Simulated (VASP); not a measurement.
# HfS₂, band structure: which settings are enough?

HfS₂, P-3m1 (no. 164), 3 atoms in the cell. SCAN; PAW potentials Hf_pv, S (PBE set). VASP 6.6.1.

Wanted: band energies at the path's corners within 0.02 eV; smallest gap over path and mesh within 0.01 eV.

What the run is for: bands; Route: KPOINTS_OPT.

Band energies at the path's corners: the two highest filled and two next bands alone, counted from the valence top.

POSCAR:
```
HfS2
1.0
    3.6396641800      0.0000000000      0.0000000000
   -1.8198320900      3.1520416411      0.0000000000
    0.0000000000      0.0000000000      6.0555624700
Hf S
1 2
Direct
    0.0000000000      0.0000000000      0.0000000000
    0.3333333333      0.6666666667      0.2360479500
    0.6666666667      0.3333333333      0.7639520500
```

The series start from Plane-wave cutoff (eV): 300; k-point mesh: 6 × 6 × 3; Electronic threshold (eV): 1e-6; Precision mode (PREC): Accurate; Bands in all (NBANDS): 24; Aspherical gradient terms in the spheres (LASPH): yes; Highest l that the mixer handles (LMAXMIX): 4. Each series keeps the choices made before it, and each single choice may use up half of a tolerance.

## Plane-wave cutoff (eV)

| Plane-wave cutoff (eV) | Band energies at the path's corners, largest deviation (eV) | Smallest gap over path and mesh (eV) | Time (s) |
|---|---|---|---|
| 210 | 0.023 | 1.477 | 91 |
| 260 | 0.006 | 1.477 | 98 |
| 300 | 0.004 | 1.479 | 131 |
| 340 | 0.004 | 1.477 | 136 |
| 420 | 0.003 | 1.477 | 120 |
| 520 (reference) | 0.000 | 1.478 | 244 |

Chosen: 260, the loosest value from which every tighter one stays within half of the tolerance.

## k-point mesh

| k-point mesh | Band energies at the path's corners, largest deviation (eV) | Smallest gap over path and mesh (eV) | Time (s) |
|---|---|---|---|
| 2 × 2 × 2 | 0.303 | 1.260 | 95 |
| 3 × 3 × 2 | 0.081 | 1.431 | 82 |
| 4 × 4 × 2 | 0.041 | 1.454 | 99 |
| 5 × 5 × 3 | 0.017 | 1.470 | 99 |
| 6 × 6 × 3 | 0.007 | 1.477 | 98 |
| 7 × 7 × 4 | 0.002 | 1.480 | 132 |
| 9 × 9 × 5 (reference) | 0.000 | 1.481 | 180 |

Chosen: 6 × 6 × 3.

## Electronic threshold (eV)

| Electronic threshold (eV) | Band energies at the path's corners, largest deviation (eV) | Smallest gap over path and mesh (eV) | Time (s) |
|---|---|---|---|
| 0.0001 | 0.015 | 1.471 | 90 |
| 1e-5 | 0.000 | 1.477 | 96 |
| 1e-6 | 0.000 | 1.477 | 98 |
| 1e-7 (reference) | 0.000 | 1.477 | 126 |

Chosen: 1e-5.

## Precision mode (PREC)

| Precision mode (PREC) | Band energies at the path's corners, largest deviation (eV) | Smallest gap over path and mesh (eV) | Time (s) |
|---|---|---|---|
| SingleN | 0.051 | 1.449 | 48 |
| Normal | 0.011 | 1.479 | 48 |
| Accurate (reference) | 0.000 | 1.477 | 96 |

Chosen: Accurate; the one before it in the list is off by more than half of the tolerance.

## Bands in all (NBANDS)

| Bands in all (NBANDS) | Band energies at the path's corners, largest deviation (eV) | Smallest gap over path and mesh (eV) | Time (s) |
|---|---|---|---|
| 13 | 0.035 | 1.477 | 54 |
| 14 | 0.000 | 1.477 | 61 |
| 15 | 0.001 | 1.476 | 59 |
| 17 | 0.000 | 1.477 | 75 |
| 24 | 0.000 | 1.477 | 96 |
| 34 (reference) | 0.000 | 1.477 | 119 |

Chosen: 14.

All of these runs have EDIFF = 1e-5, as chosen above, so part of the differences may be unfinished self-consistency or another electronic state.

## Aspherical gradient terms in the spheres (LASPH)

| Aspherical gradient terms in the spheres (LASPH) | Band energies at the path's corners, largest deviation (eV) | Smallest gap over path and mesh (eV) | Time (s) |
|---|---|---|---|
| yes | 0.000 | 1.477 | 61 |
| no | 0.007 | 1.474 | 58 |

Chosen: yes; no other choice that stays within half of the tolerance saves 30 % of the time.

## Highest l that the mixer handles (LMAXMIX)

| Highest l that the mixer handles (LMAXMIX) | Band energies at the path's corners, largest deviation (eV) | Smallest gap over path and mesh (eV) | Time (s) |
|---|---|---|---|
| 4 | 0.000 | 1.477 | 61 |
| 2 | 0.002 | 1.478 | 54 |
| 6 | 0.000 | 1.477 | 61 |

Chosen: 4.

## All choices together

| Input | Band energies at the path's corners, largest deviation (eV) | Smallest gap over path and mesh (eV) | Time (s) |
|---|---|---|---|
| the program's defaults (naive) | 0.049 | 1.453 | 26 |
| chosen settings | 0.010 | 1.477 | 61 |
| reference settings throughout | 0.000 | 1.480 | 1081 |

The tolerance is met.

## The input

INCAR:
```
ALGO     = Normal         # electronic algorithm
EDIFF    = 1E-5           # SCF threshold, eV
EFERMI   = MIDGAP       
ENCUT    = 260            # plane-wave cutoff, eV
GGA_COMPAT= False        
ISMEAR   = 0              # smearing method
LASPH    = True           # aspherical terms in the spheres
LCHARG   = False          # write CHGCAR
LMAXMIX  = 4              # l up to which the mixer works
LMIXTAU  = True         
LREAL    = False          # projectors in reciprocal space
LWAVE    = False          # write WAVECAR
METAGGA  = SCAN           # meta-GGA
NBANDS   = 14             # bands
NELM     = 120            # most SCF steps
PREC     = Accurate       # precision mode
SIGMA    = 0.03           # smearing width, eV
```

KPOINTS:
```
Automatic mesh
0
Gamma
  6 6 3
  0 0 0
```

KPOINTS_OPT:
```
path GMKGALHA,LM,KH
12
line-mode
reciprocal
 0.0000000000  0.0000000000  0.0000000000  G
 0.5000000000  0.0000000000  0.0000000000  M

 0.5000000000  0.0000000000  0.0000000000  M
 0.3333333333  0.3333333333  0.0000000000  K

 0.3333333333  0.3333333333  0.0000000000  K
 0.0000000000  0.0000000000  0.0000000000  G

 0.0000000000  0.0000000000  0.0000000000  G
 0.0000000000  0.0000000000  0.5000000000  A

 0.0000000000  0.0000000000  0.5000000000  A
 0.5000000000  0.0000000000  0.5000000000  L

 0.5000000000  0.0000000000  0.5000000000  L
 0.3333333333  0.3333333333  0.5000000000  H

 0.3333333333  0.3333333333  0.5000000000  H
 0.0000000000  0.0000000000  0.5000000000  A

 0.5000000000  0.0000000000  0.5000000000  L
 0.5000000000  0.0000000000  0.0000000000  M

 0.3333333333  0.3333333333  0.0000000000  K
 0.3333333333  0.3333333333  0.5000000000  H
```

Commands:
```
cat potpaw_PBE.64/Hf_pv/POTCAR potpaw_PBE.64/S/POTCAR > POTCAR
mpirun -np 1 vasp_std > vasp.out
```

Limits: SCAN gaps are mostly well below measured ones; spin-orbit coupling is off, though it shifts bands of the heavy elements by a tenth of an eV or more; 12 points a segment give these numbers, but are too few to draw the bands.

The chosen input took VASP 6.6.1 61 s on 1 core (Intel Xeon Platinum 8559C (Emerald Rapids)), a shared host.

## An input that fails: one k point for a small cell

It runs to its end, but against the unchanged starting input it is off by 0.835 eV in the band energies at the path's corners, 0.672 eV in the smallest gap over path and mesh.

k mesh: 6 × 6 × 3 becomes 1 × 1 × 1.

Changes against the starting input:
```
- NELM = 120
+ NELM = 75
```
